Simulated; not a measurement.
Wanted: the native input for a run.

```yaml
Task: band structure
Functional: PBEsol
Potentials_or_basis: built-in PAW
Cutoff: "420 eV (not typed: the program's choice for these potentials)"
k_mesh: 5 × 7 × 3
Occupations: fermi-dirac, width 0.05 eV
Spin: no spin polarisation
Path: "[[\"G\", \"Y\", \"H\", \"C\", \"E\", \"M1\", \"A\", \"X\", \"H1\"], [\"M\", \"D\", \"Z\"], [\"Y\", \"D\"]]"
Points_for_each_segment_of_the_path: 10
```

The system is ZrSe3.

```
CELL_PARAMETERS angstrom
5.41090 0.00000 0.00000
0.00000 3.74880 0.00000
-1.22942 0.00000 9.36363
ATOMIC_POSITIONS crystal
Zr 0.71500 0.75000 0.34400
Zr 0.28500 0.25000 0.65600
Se 0.11200 0.75000 0.83100
Se 0.88800 0.25000 0.16900
Se 0.54400 0.75000 0.82600
Se 0.45600 0.25000 0.17400
Se 0.23800 0.75000 0.44600
Se 0.76200 0.25000 0.55400
```

The input as run:

input.yaml

```yaml
crystal:
  lattice:
    - [5.4109, 0.0, 0.0]
    - [0.0, 3.7488, 0.0]
    - [-1.2294209091, 0.0, 9.3636349901]
  atoms:
    - { symbol: Zr, position: [0.715, 0.75, 0.344] }
    - { symbol: Zr, position: [0.285, 0.25, 0.656] }
    - { symbol: Se, position: [0.112, 0.75, 0.831] }
    - { symbol: Se, position: [0.888, 0.25, 0.169] }
    - { symbol: Se, position: [0.544, 0.75, 0.826] }
    - { symbol: Se, position: [0.456, 0.25, 0.174] }
    - { symbol: Se, position: [0.238, 0.75, 0.446] }
    - { symbol: Se, position: [0.762, 0.25, 0.554] }
hamiltonian:
  xc: pbesol
  pseudopotentials: { kind: paw }
kpoints:
  mp_grid: { grid: [5, 7, 3] }
  band_path:
    path:
      - [[0.0, 0.0, 0.0], [0.0, 0.0, 0.5], [-0.4706835367, 0.0, 0.6069449041], [-0.5, 0.0, 0.5], [-0.5, 0.5, 0.5], [-0.5293164633, 0.5, 0.3930550959], [-0.5, 0.5, 0.0], [-0.5, 0.0, 0.0], [-0.5293164633, 0.0, 0.3930550959]]
      - [[-0.4706835367, 0.5, 0.6069449041], [0.0, 0.5, 0.5], [0.0, 0.5, 0.0]]
      - [[0.0, 0.0, 0.5], [0.0, 0.5, 0.5]]
    npoints: 10
scf:
  occupations: { method: fermi_dirac, width: 0.05 }
  n_extra_bands: 20
output:
  forces: true
  stress: true
  eigenvalues: true
  fatbands: true
```

Potentials or basis: built-in PAW.

Launch:

```sh
$ dft run input.yaml --threads 4 --pin off --max-ram 11264MiB --backend cpu --events-out ev --progress --plain --runs-dir out
```

It gave:

* Pressure: -0.4 GPa
* Largest force: 0.273 eV/Å
* Band gap on the k mesh: 0.53 eV, indirect (least direct gap 0.60 eV)
* Band gap along the path: 0.31 eV, indirect (least direct gap 0.60 eV)

Caveat: the k mesh misses the band edges, so the gap on the mesh is wider than the one along the path; this functional lacks dispersion, which binds the layers, so the pressure and a relaxed spacing across them are unreliable; the PAW data sets come from PBE, with cores solved anew for the run's functional, which leaves a small shift of forces and pressure.

Run time: 30 s on 4 threads of Arm Neoverse V1, on a shared host, peak memory 1.1 GiB.
